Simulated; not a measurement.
LaTe:

```
La Te
1.0
     0.00000    3.21800    3.21800
     3.21800    0.00000    3.21800
     3.21800    3.21800    0.00000
La Te
1 1
Cartesian
  0.0000 0.0000 0.0000
  3.2180 3.2180 3.2180
```

Base run:

```yaml
Program: an electronic-structure code
Functional: PBEsol
Potentials_or_basis: all-electron LAPW, scalar-relativistic
Cutoff: 163 eV
Density_cutoff: 653 eV
Basis_error_allowed: 0.001 eV/atom
k_mesh: 7 × 7 × 7
Occupations: fermi-dirac, width 0.05 eV
Spin: no spin polarisation
```

Its results: pressure -1.2 GPa.

The run is repeated on the same cell with these changes: functional from PBEsol to LDA. What comes out?

Pressure -2.5 GPa.

LDA binds more tightly than PBEsol, so the same cell stands under less pressure.

Not every run made on this cell is shown here.

Of two timed runs behind this (inputs of 2 atoms), the shorter took 4.8 s of wall time and the longer 5.9 s, on 2 threads of Arm Neoverse V2 or Intel Xeon Platinum 8124M (Skylake/Cascade Lake). The hosts were shared, and the program was a development build.
